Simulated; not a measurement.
Runs of the program on ZrH2. The structure is cubic, space group Fm-3m (No. 225). Conventional cell: a = 4.818 Å, b = 4.818 Å, c = 4.818 Å, α = 90.00°, β = 90.00°, γ = 90.00°. Around Zr (site symmetry m-3m) lie 8 H at 2.09 Å. H (site symmetry -43m) is surrounded by 4 Zr at 2.09 Å. The cell is a database's computed one.

| share of exact exchange | gap on the mesh (eV) | pressure (GPa) |
| --- | --- | --- |
| 0.3 | none | -4.1 |
| 0.25 | none | (b) |
| 0.2 | none | -3.1 |
| 0.05 | none | -1.5 |
| 0.4 | none | -5.0 |
| 0.15 | none | -2.5 |
| 0.5 | none | -6.0 |
| 0.1 | none | (a) |

Alike in all rows: task single point; level HSE06 form with a typed share of exact exchange; potentials or basis built-in PAW; no spin polarisation; cell as given; k mesh 5 × 5 × 5; cutoff (eV) 420; smearing fermi-dirac 0.05 eV; the mesh is coarse, so values aren't converged.

**Question.** Fill in the values left out.

**Answer.** (a) -2.0; (b) -3.6.

Caveats: all runs use coarse meshes; the PAW data sets come from PBE, with cores solved anew for the run's functional, which leaves a small shift of forces and pressure; the thresholds are loose for stress.

A k mesh can miss the band edges, and the runs leave out spin-orbit coupling on Zr.

A gap of «none» marks a metal or a gap under the smearing width.

Timing: 8 timed runs behind this (inputs of 3 atoms) took 6.5 to 8 s of wall time each (median 7.6 s), on 2 threads of Intel Xeon 6975P-C (Granite Rapids). Launch command: `dft run input.yaml --threads 2 --pin off --max-ram 5632MiB --backend cpu --events-out ev --progress --plain --runs-dir out`. The hosts were shared, so the times are rough. The program was a development build.
